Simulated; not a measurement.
## One structure, 3 elements: AlN, AlP, AlAs

Plane-wave DFT with scalar-relativistic PAW potentials, cutoff 420 eV, Γ-centred meshes chosen by cell and gap, Gaussian smearing with energies taken to zero width. Every cell was relaxed (cell and atoms) in a run of its own, within the symmetry of its start. Functional: PBE.

All members share space group P6_3mc and the same sites; only the element on one set of sites changes (N, P, As). Members needn't be the stable form of their composition. Energies over the elements, where given, are against the elements' standard states in the same functional (H₂, N₂, O₂ and halogens uncorrected, Hg as a solid). The first member:

Space group P6_3mc (No. 186). a = 3.130 Å, b = 3.130 Å, c = 5.018 Å, α = 90.00°, β = 90.00°, γ = 120.00°
| atom | site | symmetry | x | y | z |
| --- | --- | --- | --- | --- | --- |
| Al | 2b | 3m. | 0.6667 | 0.3333 | 0.4992 |
| N | 2b | 3m. | 0.6667 | 0.3333 | 0.8808 |

Question: How do size, gap and binding change down the group?

Answer:
```csv
compound,V (Å³/atom),a (Å),c (Å),gap on mesh (eV),energy over elements (eV/atom)
AlN,10.65,3.130,5.018,4.03,-1.368
AlP,20.88,3.888,6.381,1.96,-0.629
AlAs,23.49,4.042,6.641,1.70,-0.483
```

Over the series the volume grows at each step down the group; the gap narrows; binding against the elements weakens. The p levels of the anion rise down the group and lift the valence band, the usual cause of such narrowing. Less electronegative, larger anions gain less from charge transfer and lattice energy, in line with the weaker binding.

Run times: 7 timed runs behind this took 1.9 to 24 s of wall time each (median 7.4 s), on 1 to 4 threads of various Arm Neoverse and Intel Xeon processors (where recorded). Launch command of the longest: `dft run input.yaml --threads 1 --pin off --max-ram 2560MiB --backend cpu --events-out ev --progress --plain --runs-dir out`. Some hosts were shared, and the program was a development build.
